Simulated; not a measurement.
# PbS (Galena) (Fm-3m): a series of runs

One crystal, PbS (Galena), is run at these levels: r2SCAN, PBE; tasks: phonons, single point, equation of state.

Program: an electronic-structure code. These are calculated values, not measurements. Logs are shortened: lines on timing, memory, paths and dates and some standing lists are left out, and cuts for length are marked.

**1. Starting point**

The structure is cubic, space group Fm-3m (No. 225). Conventional cell: a = 5.931 Å, b = 5.931 Å, c = 5.931 Å, α = 90.00°, β = 90.00°, γ = 90.00°. Pb (site symmetry m-3m) is surrounded by 6 S at 2.97 Å. S (site symmetry m-3m) has 6 Pb at 2.97 Å as nearest neighbours.

**2. Phonons, r2SCAN**

The input, input.yaml:

```yaml
crystal:
  lattice:
    - [0.0, 2.96575, 2.96575]
    - [2.96575, 0.0, 2.96575]
    - [2.96575, 2.96575, 0.0]
  atoms:
    - { symbol: Pb, position: [0.0, 0.0, 0.0] }
    - { symbol: S, position: [0.5, 0.5, 0.5] }
hamiltonian:
  xc: r2scan
  pseudopotentials: { kind: paw }
kpoints:
  mp_grid: { grid: [8, 8, 8] }
scf:
  occupations: { method: fixed }
phonons:
  method: dfpt
  dielectric: true
  rigid_motions: translations
  qmesh: [2, 2, 2]
  temperatures: { t_max: 1000, t_step: 100 }
  qpath:
    path:
      - [[0.0, 0.0, 0.0], [0.5, 0.0, 0.5], [0.5, 0.25, 0.75], [0.375, 0.375, 0.75], [0.0, 0.0, 0.0], [0.5, 0.5, 0.5], [0.625, 0.25, 0.625], [0.5, 0.25, 0.75], [0.5, 0.5, 0.5], [0.375, 0.375, 0.75]]
      - [[0.625, 0.25, 0.625], [0.5, 0.0, 0.5]]
    npoints: 8
```

Potentials or basis: built-in PAW.

Launch:

```sh
> dft run input.yaml --threads 2 --pin off --max-ram 5120MiB --backend cpu --events-out ev --progress --plain --runs-dir out
```

Standard output:

```text
Warning: RAYON_NUM_THREADS=2 ignored (pool sized by the plan → 2); use --threads N
Engine: dft, aarch64-unknown-linux-gnu
Pseudopotentials: kind: paw
Pseudopotential: Pb, paw, valence charge 14, recommended cutoff 500 eV (meta_gga), Pb.paw
Pseudopotential: S, paw, valence charge 6, recommended cutoff 500 eV (meta_gga), S.paw
Functional definition: r2SCAN
  parameter k0 = 0.174
  parameter k1 = 0.065
  parameter a1 = 4.9479
  exchange = r2scan_x(k0 = k0, k1 = k1, a1 = a1)
  correlation = r2scan_c
Crystal: 2 atoms, lattice volume = 52.172 Å³
Basis set: ecut = 500 eV, 1363 PW (Γ), exchange–correlation on 160×160×160 points (125 copies of the dense FFT grid, shifted against one another)
Bands: 14, of which v1, the nominal top of the filled ones, is band 10 counted from 1 (9 counted from 0)
Symmetry: 48 space group operations
k-points: 59 of 512 (irreducible under 8 space group operations, time reversal used)
Non-local potential: Pb, projectors of the file, l = 0: 2, l = 1: 2, l = 2: 2, l = 3: 2
Non-local potential: S, projectors of the file, l = 0: 2, l = 1: 2, l = 2: 2
PAW form: soft (Blöchl's): semilocal exchange-correlation on the pseudo side does not see the compensation charge
PAW frozen core: Pb, regenerated for the run's functional (the file was generated under x = pbe(κ = 0.804, μ = 0.2195149727645171), c = pbe(β = 0.06672455060314922))
PAW frozen core: S, regenerated for the run's functional (the file was generated under x = pbe(κ = 0.804, μ = 0.2195149727645171), c = pbe(β = 0.06672455060314922))
PAW one-centre angular grid: Pb, 590 points (default); XC on 160 Gauss nodes
PAW one-centre angular grid: S, 302 points (default); XC on 160 Gauss nodes
Initial density: superposition of atomic densities (neutral atoms: chi_scale 0, normalization atom), corrected by the library's trained network
Initial wavefunctions: pseudopotential atomic-orbital guess
Functional: x = r2scan, c = r2scan; τ floored in thin density (d = 2e-4 eV/Å³)
SCF iter   1: F=—  HF=-12827.991684 eV  |F-HF|=—  |Δ(HF+E_count)|=         —  Δρ=6.19e-3  dr2=1.37e-2  dr2_τ=2.99e-3  ethr=1.77e-3  ⟨swp⟩=4.9  Hψ=4144  notcnv=0  defer=98
preconditioner: auto → none  [insulator: Δε(μ)=0.596 eV  Ē_g=16.290 eV  n_scr=14 (ndim 8)  ℏωp=23.0 eV  f_vac=0.000  ε∞_Penn≈3.0]
SCF iter   2: F=—  HF=-12827.997836 eV  |F-HF|=—  |Δ(HF+E_count)|=   6.15e-3  Δρ=2.11e-3  dr2=1.94e-3  dr2_τ=1.01e-4  ethr=6.84e-5  ⟨swp⟩=2.0  Hψ=2019  notcnv=0  defer=107
SCF iter   3: F=—  HF=-12827.997941 eV  |F-HF|=—  |Δ(HF+E_count)|=   1.05e-4  Δρ=8.15e-4  dr2=2.83e-4  dr2_τ=1.82e-5  ethr=9.70e-6  ⟨swp⟩=2.2  Hψ=1175  notcnv=0  defer=109
SCF iter   4: F=—  HF=-12827.997909 eV  |F-HF|=—  |Δ(HF+E_count)|=   3.17e-5  Δρ=2.69e-4  dr2=5.04e-5  dr2_τ=4.94e-6  ethr=1.42e-6  ⟨swp⟩=2.3  Hψ=1322  notcnv=0  defer=109
SCF iter   5: F=—  HF=-12827.997906 eV  |F-HF|=—  |Δ(HF+E_count)|=   3.19e-6  Δρ=5.97e-5  dr2=7.13e-7  dr2_τ=3.25e-8  ethr=2.52e-7  ⟨swp⟩=2.1  Hψ=1044  notcnv=0  defer=64
SCF iter   6: F=—  HF=-12827.997906 eV  |F-HF|=—  |Δ(HF+E_count)|=   6.72e-7  Δρ=8.88e-6  dr2=7.04e-8  dr2_τ=2.61e-9  ethr=3.57e-9  ⟨swp⟩=2.7  Hψ=1343  notcnv=0  defer=14
SCF iter   7: F=—  HF=-12827.997906 eV  |F-HF|=—  |Δ(HF+E_count)|=   7.42e-9  Δρ=8.80e-7  dr2=3.36e-10  dr2_τ=9.64e-12  ethr=3.52e-10  ⟨swp⟩=2.2  Hψ=1160  notcnv=0  defer=14
SCF iter   8: F=-12827.997906 eV  HF=-12827.997906 eV  |F-HF|=1.27e-11  |Δ(HF+E_count)|=  1.86e-10  Δρ=1.78e-7  dr2=1.36e-11  dr2_τ=4.88e-13  ethr=1.00e-12  ⟨swp⟩=8.7  Hψ=5486  notcnv=0
SCF 1 converged in 8 iterations: F = -12827.997906 eV  dr2 = 1.36e-11
DFPT response loops at Γ: preconditioner auto → none (the input reference at scf.mixing.eps_inf says where Resta's filter doesn't serve); β = 0.50; Broyden in place of MSR1
── the response to a field inside a basis, on 10×10×10 k-points: an SCF that follows is theirs, and a resumed run solves both again ──
Bands: 11, of which v1, the nominal top of the filled ones, is band 10 counted from 1 (9 counted from 0)
k-points: 110
Initial density: handed on by an earlier stage of this run
Initial wavefunctions: pseudopotential atomic-orbital guess (no wavefunctions were taken with the density)
Eigensolver: Dense (110 Hₖ)
SCF iter   1: F=—  HF=-12827.993905 eV  |F-HF|=—  |Δ(HF+E_count)|=         —  Δρ=7.54e-5  dr2=1.06e-6  dr2_τ=1.01e-6  ethr=1.00e-1
preconditioner: auto → none  [insulator: Δε(μ)=0.708 eV  Ē_g=14.218 eV  n_scr=14 (ndim 8)  ℏωp=23.0 eV  f_vac=0.001  ε∞_Penn≈3.6]
SCF iter   2: F=—  HF=-12827.993909 eV  |F-HF|=—  |Δ(HF+E_count)|=   3.56e-6  Δρ=3.58e-5  dr2=1.63e-7  dr2_τ=3.74e-8  ethr=5.29e-9
SCF iter   3: F=-12827.993910 eV  HF=-12827.993910 eV  |F-HF|=6.81e-8  |Δ(HF+E_count)|=   5.49e-7  Δρ=1.61e-5  dr2=3.95e-8  dr2_τ=1.23e-8  ethr=8.14e-10
SCF 1 converged in 3 iterations: F = -12827.993910 eV  dr2 = 3.95e-8
DFPT response loops at Γ: mixed as the last ones told, above
WARN: field response: ε∞ stands inside a basis, on 10×10×10 points; the force constants stand on the 8×8×8 k-mesh, whose period is 10.58 times the interband length at k = (0.0000, 0.0000, -0.5000), direct gap 0.610 eV, under 14: take them and everything formed from them as unconverged, and compare with a denser kpoints.mp_grid
NSCF: frozen V_eff on 29 k-points
NSCF: frozen V_eff on 300 k-points
DFPT response loops at q = (0, 0, -0.5) (fractional): preconditioner auto → Resta (q_TF=auto, 2.325 Å⁻¹)  ε∞=9.9 (no band partly filled); β = 1.00, the filter's whole step (`scf.mixing.beta` (0.50) is not read by the response loops at its default; to damp them type it under 1.00, their step now; it binds the ground state too); Broyden in place of MSR1
NSCF: frozen V_eff on 190 k-points
DFPT response loops at q = (0, -0.5, -0.5) (fractional): mixed as the last ones told, above
SCF converged after 8 iterations
Free energy (F): -12827.997906 eV
Harris-Foulkes:  -12827.997906 eV  (|F-HF|=1.27e-11)
Internal energy: -12827.997906 eV  (E = F + TS)
E sigma→0 (E₀):  -12827.997906 eV
Fermi energy:    8.346443 eV
--- Per-component energies (eV) ---
  E_band       = -66.674636
  E_kinetic    = 393.066569
  E_local      = -1223.061946  (includes V_loc(G=0)·N_el)
  E_nonlocal   = 379.128223
  E_hartree    = 476.528672
  E_xc         = -300.897497
  E_vxc        = -240.370850  (∫ρ·V_xc dr)
  E_paw        = -11040.261278  (= ΣΔE_a)
  E_vpaw       = -343.389050  (= ΣTr[D̂ρ^β])
  E_aug_tail   = 0.000020  (compensation charges beyond the density's cutoff)
  E_vtau       = 14.894905  (kinetic-family band-sum trace: ∫τ·v_τ [+ j·A + Jᵃ·Aᵃ] dr)
  E_ewald      = -1513.356403
  E_core_change = 0.855736  (= ΣΔE_core)
  E_smearing   = -0.000000  (= −TS)
  E_closure    = 0.000000  (closes the sum)
  Σ components = -12827.997906   (vs F -12827.997906, Δ=0.00e0)
--- Band table (eV; the first three rows and the last of 59) ---
  k-point 0: bands = ["-9.1707", "-9.1707", "-9.1707", "-9.1498", "-9.1498", "-5.8854", "2.2432", "5.9933", "5.9933", "5.9933", "13.8903", "13.8903", "13.8903", "15.4304"]
  k-point 1: bands = ["-9.1700", "-9.1674", "-9.1674", "-9.1513", "-9.1513", "-5.7496", "1.7342", "6.0377", "6.0377", "6.3903", "12.6307", "13.0683", "13.0683", "15.3816"]
  k-point 2: bands = ["-9.1722", "-9.1722", "-9.1686", "-9.1422", "-9.1422", "-5.3739", "0.6803", "6.1621", "6.1621", "7.1408", "10.9522", "11.8071", "11.8071", "15.5752"]
  k-point 58: bands = ["-9.2730", "-9.1542", "-9.1542", "-9.1502", "-9.1102", "-4.1389", "0.1859", "3.7232", "3.7232", "7.2179", "10.7958", "13.3341", "13.3341", "16.9368"]
--- Phonons (Γ-DFPT): 2 representative perturbations + reference, on 59 of 512 k-points (Σ response iterations 13) ---
  k mesh reduced under 8 symmetry operations, with k and −k counted as one. Each operation leaves every solved perturbation unchanged. A smaller set is not considered because the functional reads the kinetic-energy density
  ASR residual: 1.341e-4 → 0.000e0 eV/Å²; symmetrization residual: 4.899e-6 eV/Å²
  ASR residual per site (eV/Å²): 2.16e-5 1.34e-4
  Γ frequencies (cm⁻¹): 0.00 0.00 0.00 59.22 59.22 59.22
  ε∞ (high-frequency dielectric tensor):
       14.482840    -0.000000     0.000000
       -0.000000    14.482840     0.000000
        0.000000     0.000000    14.482840
  ε⁰ (static dielectric tensor: ions relaxed, cell fixed):
      208.148090    -0.000000     0.000000
       -0.000000   208.148090     0.000000
        0.000000     0.000000   208.148090
  ε⁰ − ε∞ (ionic part):
      193.665250    -0.000000     0.000000
       -0.000000   193.665250     0.000000
        0.000000     0.000000   193.665250
  softest optical mode at Γ: 59.22 cm⁻¹; the repairs (sum rule, projections) moved no ω² at Γ by more than (1.18 cm⁻¹)²
  Born effective charges Z* (e; rows j = field, columns β = displacement):
    site 0:
         4.47108    0.00000    0.00000
        -0.00000    4.47108   -0.00000
        -0.00000    0.00000    4.47108
    site 1:
        -4.47108   -0.00000   -0.00000
         0.00000   -4.47108    0.00000
         0.00000   -0.00000   -4.47108
  Z* charge neutrality: 1.198e-4 e pre-enforcement
  solved inside a basis spanned on kpoints, on 10×10×10 k-points transformed towards the longest dipole: ε∞ is read to err by 5.1e-2, Z* by 1.8e-2 e (field_mesh: kpoints solves on kpoints); Z* is corrected for what the basis lacks
  optical modes at Γ without the LO–TO term, one row a degenerate level:
      ω (cm⁻¹)  modes    IR ((D/Å)²/amu)
         59.22      3            49.8340
  optical modes at Γ + LO–TO along q̂ = [1.0000, 0.0000, 0.0000]:
      ω (cm⁻¹)  modes    IR ((D/Å)²/amu)
         59.22      2            33.2226
        224.49      1            16.6113
  optical modes at Γ + LO–TO along q̂ = [0.0000, 1.0000, 0.0000]:
      ω (cm⁻¹)  modes    IR ((D/Å)²/amu)
         59.22      2            33.2226
        224.49      1            16.6113
  optical modes at Γ + LO–TO along q̂ = [0.0000, 0.0000, 1.0000]:
      ω (cm⁻¹)  modes    IR ((D/Å)²/amu)
         59.22      2            33.2226
        224.49      1            16.6113
--- Phonons (arbitrary-q DFPT): 3 irreducible q on the 2×2×2 mesh ---
  q = [0.0000, 0.0000, 0.0000] (star 1, of the zone-centre solve; hermiticity 2.74e-5, symmetrization 5.03e-12): -0.00 -0.00 0.00 59.22 59.22 59.22
  q = [0.0000, 0.0000, -0.5000] (star 4, 2 solved perturbations on 150 of 512 k-point pairs; hermiticity 1.36e-13, symmetrization 2.01e-12): 51.82 51.82 109.58 200.21 200.21 241.40
  q = [0.0000, -0.5000, -0.5000] (star 3, 4 solved perturbations in 308 linear systems a pass and spin channel, the states on 95 of 512 k-point pairs; hermiticity 1.70e-5, symmetrization 2.36e-12): 41.65 41.65 56.00 87.91 87.91 96.34
  sum rule: each row above includes the acoustic sum rule's correction from the zone centre's row sums; it moved no ω² by more than (1.07 cm⁻¹)²
  mesh force constants: q→R imaginary residual 6.11e-18; ASR residual 1.341e-4 → 0.000e0 eV/Å²; symmetrization residual 2.665e-15 eV/Å²
  interpolated dispersion: 83 rows × 6 modes
  density of states and harmonic sums: on the 18×18×18 q-mesh, interpolated from the force constants of a 2×2×2 supercell (with the dipole–dipole term)
  largest difference from the sums on the solved wave vectors: F 3.04e-2 eV, S 6.27e-5 and C_V 3.22e-5 eV/K
  zero-point energy: 0.041686 eV/cell   skipped modes (ω ≤ 0): 3   left out of the sums: 8.57e-5 of the cell's modes: C_V's classical limit lies that fraction below 3 k_B per atom; for a crystal, a wire or a layer, F and S can be off by more, and a phonons.interpolated_qmesh denser along its periods is the remedy for the sampling
```

Wall time 2.8 min (2 threads of Arm Neoverse V2, shared host); peak memory 1.7 GiB.

Results:

| Property | Result |
| --- | --- |
| Free energy | -12827.9979 eV |
| Band gap on the k mesh | 0.61 eV, direct |
| Highest phonon frequency, LO-TO splitting left out | 241 cm⁻¹ |

Levels at points of the mesh, in eV from the valence-band top:
```csv
k point,band 7,band 8,band 9,band 10,band 11,band 12,band 13,band 14
"(0.00, 0.00, 0.00)",-6.10,-2.35,-2.35,-2.35,5.54,5.54,5.54,7.08
"(0.00, 0.00, -0.50)",-9.12,-1.95,-1.95,0.00,0.61,2.16,2.16,9.15
"(0.00, -0.50, -0.50)",-7.36,-5.41,-3.63,-3.63,4.12,5.99,6.08,6.08
"(-0.50, 0.00, -0.50)",-7.36,-5.41,-3.63,-3.63,4.12,5.99,6.08,6.08
```

Phonon frequencies in cm⁻¹ (negative: imaginary):
```
                q point            frequencies
  (0.000, 0.000, 0.000)         0 0 0 59 59 59
 (0.000, 0.000, -0.500)  52 52 110 200 200 241
(0.000, -0.500, -0.500)      42 42 56 88 88 96
```

Caveat: spin-orbit coupling is left out, which as a rule narrows the gap of such compounds by several tenths of an eV; the q mesh is small, so phonon branches between its points and thermal values are rough; the PAW data sets come from PBE, with cores solved anew for the run's functional, which leaves a small shift of forces and pressure.

**3. Single point, PBE, 24.52 Å³/atom (volume scaled by 0.94)**

The input, input.yaml:

```yaml
crystal:
  lattice:
    - [0.0, 2.9052075019, 2.9052075019]
    - [2.9052075019, 0.0, 2.9052075019]
    - [2.9052075019, 2.9052075019, 0.0]
  atoms:
    - { symbol: Pb, position: [0.0, 0.0, 0.0] }
    - { symbol: S, position: [0.5, 0.5, 0.5] }
hamiltonian:
  xc: pbe
  pseudopotentials: { kind: paw, partial_waves: polarizable }
kpoints:
  mp_grid: { grid: [8, 8, 8] }
scf:
  occupations: { method: fermi_dirac, width: 0.05 }
output:
  forces: true
  stress: true
  eigenvalues: true
  write_density: true
  write_potential: true
  elf: true
  volumetric_format: npy
```

Potentials or basis: built-in PAW polarizable.

Launch:

```sh
> dft run input.yaml --threads 2 --pin off --max-ram 5120MiB --backend cpu --events-out ev --progress --plain --runs-dir out
```

It took 0.83 s on 2 threads of Arm Neoverse V2, shared host; peak memory 0.34 GiB.

The run converged. Its results:

```yaml
Free_energy: -12809.4740 eV
Pressure: 6.6 GPa
Band_gap_on_the_k_mesh: 0.11 eV, direct
```

Caveat: spin-orbit coupling is left out, which as a rule narrows the gap of such compounds by several tenths of an eV.

(Part 1 of 2 ends here.)
